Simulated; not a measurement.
# Two runs on FePt$_{3}$

The geometry is COD entry 9013737, unchecked; take it as a test cell.

First run: DFT, PBE, PAW with the program's default frozen-core files, scalar-relativistic.

Command: `dft run input.yaml --threads 1 --pin off --max-ram 6144MiB --backend cpu --events-out ev --progress --plain --runs-dir out` The run took 43 s on 1 thread of Arm Neoverse V2, on a shared host, peak memory 0.51 GiB.

```yaml
crystal:
  lattice:
    - [3.864, 0.0, 0.0]
    - [0.0, 3.864, 0.0]
    - [0.0, 0.0, 3.864]
  atoms:
    - { symbol: Fe, position: [0.0, 0.0, 0.0], spin: 3.0 }
    - { symbol: Pt, position: [0.0, 0.5, 0.5] }
    - { symbol: Pt, position: [0.5, 0.0, 0.5] }
    - { symbol: Pt, position: [0.5, 0.5, 0.0] }
magnetization:
  spin_polarized: true
kpoints:
  mp_grid: { grid: [9, 9, 9] }
  band_path:
    path:
      - [0.0, 0.0, 0.0]
      - [0.0, 0.5, 0.0]
      - [0.5, 0.5, 0.0]
      - [0.0, 0.0, 0.0]
      - [0.5, 0.5, 0.5]
      - [0.0, 0.5, 0.0]
      - [0.5, 0.5, 0.5]
      - [0.5, 0.5, 0.0]
    npoints: 14
scf:
  occupations: { method: fermi_dirac, width: 0.08 }
hamiltonian:
  xc: pbe
  pseudopotentials: { kind: paw }
output:
  forces: true
  stress: true
  eigenvalues: true
  efg: { contact_densities: true }
  populations: true
  bader: true
  dos: { projected: true, de: 0.2, e_range: [-14, 8] }
  write_density: true
  write_potential: true
  elf: true
  volumetric_format: npy
```

Result: converged; pressure 8.90 GPa; moment 4.13 μB; 13 SCF iterations.

Spin–orbit coupling is left out, though it moves levels of the heavy atoms by tenths of an eV or more.

The input is then changed:

```diff
@@ -29,4 +29,5 @@
   xc: pbe
   pseudopotentials: { kind: paw }
+  dispersion: d3bjatm
 output:
   forces: true
@@ -35,6 +36,4 @@
   efg: { contact_densities: true }
   populations: true
-  bader: true
-  dos: { projected: true, de: 0.2, e_range: [-14, 8] }
   write_density: true
   write_potential: true
```

**Question.** Predict the outcome of the changed run.

**Answer.** It converged; pressure 3.39 GPa; moment 4.13 μB; 13 SCF iterations.
